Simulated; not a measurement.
**A series in space group Fm-3m**

All 4 crystals share space group Fm-3m (No. 225) and the same kinds of sites, 2 atoms in the primitive cell. They are database entries and needn't be the stable phases. The set is a selection: crystals with an unstable lattice, a very soft shear in a metal or doubtful stress slopes were left out. Cells are relaxed by PAW under the functional.

Quantity: elastic moduli (Hill averages, relaxed ions; θ_D from sound speeds over directions). Level: PBEsol, all-electron LAPW, scalar-relativistic.

```json
{"crystal": "LaP", "cell (conventional)": "a = 5.978 Å", "k mesh": "12×12×12", "smearing (eV)": "0.10"}
{"crystal": "LaS", "cell (conventional)": "a = 5.807 Å", "k mesh": "14×14×14", "smearing (eV)": "0.10"}
{"crystal": "LaAs", "cell (conventional)": "a = 6.111 Å", "k mesh": "12×12×12", "smearing (eV)": "0.05"}
{"crystal": "LaSe", "cell (conventional)": "a = 6.020 Å", "k mesh": "12×12×12", "smearing (eV)": "0.08"}
```

Task: Rank them by θ_D, lowest first.
A. LaAs
B. LaP
C. LaSe
D. LaS

Result: C (237 K), A (275 K), D (290 K), B (320 K).

All values:

```json
{"crystal": "LaP", "B (GPa)": "77.8", "G (GPa)": "45.9", "C11 (GPa)": "180", "C44 (GPa)": "32.2", "ν": "0.253", "θ_D (K)": "320"}
{"crystal": "LaS", "B (GPa)": "89.3", "G (GPa)": "42.0", "C11 (GPa)": "218", "C44 (GPa)": "22.2", "ν": "0.297", "θ_D (K)": "290"}
{"crystal": "LaAs", "B (GPa)": "71.0", "G (GPa)": "42.1", "C11 (GPa)": "168", "C44 (GPa)": "28.7", "ν": "0.252", "θ_D (K)": "275"}
{"crystal": "LaSe", "B (GPa)": "77.1", "G (GPa)": "35.5", "C11 (GPa)": "194", "C44 (GPa)": "17.4", "ν": "0.300", "θ_D (K)": "237"}
```

Caveats: responses of metals move with mesh and smearing; the softest shear constant rests on one k mesh, and a soft shear can herald a distortion on cooling (LaS, LaSe).

Run times: 4 timed runs behind this (PBEsol elastic-constant; inputs of 2 atoms) needed 2.6 to 4.7 min of wall time each, on one thread of various Arm Neoverse and Intel Xeon processors. Launch command of the longest: `dft run input.yaml --threads 1 --pin off --max-ram 2560MiB --backend cpu --events-out ev --progress --plain --runs-dir out`. The hosts were shared, so the times are rough. The program was a development build.
